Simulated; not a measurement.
# LiHF₂: what symmetry allows forces and stress to be

```xyz
4
Lattice="2.5349 -1.3608 0.1051 2.6404 1.5358 0.0896 -2.4062 -0.1080 3.9701" Properties=species:S:1:pos:R:3 pbc="T T T"
Li    0.0000    0.0000    0.0000
H    -1.2031   -0.0540    1.9851
F    -0.7406   -0.0702    3.0462
F     3.5097    0.1372    1.1186
```

All numbers below come from DFT PBEsol, scalar-relativistic, plane waves, PAW.

Plane waves to 420 eV, a k mesh through Γ of 10×10×6 on the computed 4-atom cell and Gaussian smearing (0.02 eV); no spin polarisation.

This distorted cell has space group P-1, with 2 operations.

**Question.** Without a calculation: in which directions can each atom feel a force?

**Answer.** A force must be left unchanged by every operation that keeps its atom in place, so it lies in the space that those operations leave fixed. Atoms that the group maps onto each other feel forces of one size.
```csv
atom,site symmetry,operations at the site,equivalent to atom,allowed force (Cartesian)
Li1,-1,2,1,none
H2,-1,2,2,none
F3,1,1,3,any direction
F4,1,1,3,any direction
```

That leaves 3 independent force components of 12. A relaxation in this cell that keeps the symmetry moves the atoms in these directions alone.

**Question.** And the stress tensor?

**Answer.** It must be invariant under the point group, which leaves 6 independent components.

**Question.** Do the computed values obey this?

**Answer.** Yes. Forces (eV/Å):
```
Li1  0.000  0.000  0.000
H2   0.000  0.000  0.000
F3  -0.042  0.052 -0.783
F4   0.042 -0.052  0.783
```

Stress (GPa, compression positive, xx yy zz yz xz xy): 1.48 5.00 4.00 -0.15 -7.75 -1.69. The program imposes the same operations on density, forces and stress, so this confirms the analysis and is no independent test of the calculation.

The PBEsol single point behind this (4 atoms in its input) took 5.3 s of wall time on one thread (processor not recorded). The program was a development build.
